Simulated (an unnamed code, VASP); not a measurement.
**LuH2: VASP beside the unnamed code**

```
Lu H
1.0
     0.00000    2.49961    2.49961
     2.49961    0.00000    2.49961
     2.49961    2.49961    0.00000
Lu H
1 2
Direct
  0.00000 0.00000 0.00000
  0.75000 0.75000 0.75000
  0.25000 0.25000 0.25000
```

Change from the starting cell: volume scaled by 0.98.

Alike in both runs: task single point; functional PBE; k mesh 9 × 9 × 9; occupations fermi-dirac, width 0.05 eV; no spin polarisation.

```csv
,VASP,unnamed code
version,VASP 6.6.1,unnamed code
potentials or method,"VASP PAW PBE potentials, release 64 (Lu, H)",unnamed-code PAW
plane-wave cutoff (eV),520,420
valence electrons in the cell,27,27
```

The unnamed code gave:

| Item | Value |
| --- | --- |
| gap on the k mesh at the Fermi level (eV) | none |
| pressure (GPa) | 1.2 |

Problem. What did VASP give for the same quantities?

Solution. gap on the k mesh at the Fermi level (eV): none; pressure (GPa): 1.5.

A gap of «none» marks a metal or a gap that the smearing closes.

Spin-orbit coupling is left out, which matters for the levels of Lu.

Run times:

|  | VASP | unnamed code |
| --- | --- | --- |
| wall time | not given | 1.7 s |
| run on | 1 core | 1 thread |
| processor | Intel Xeon Platinum 8559C (Emerald Rapids) | Intel Xeon at 2.3 GHz |
| launch command | `mpirun -np 1 vasp_std > vasp.out` | `dft run input.yaml --threads 1 --pin off --max-ram 3584MiB --backend cpu --events-out ev --progress --plain --runs-dir out` |

Each time is that of a single run on a shared host, so it is rough. A run may also have computed things that aren't shown. The unnamed code was a development build. These times show the scale of the cost.
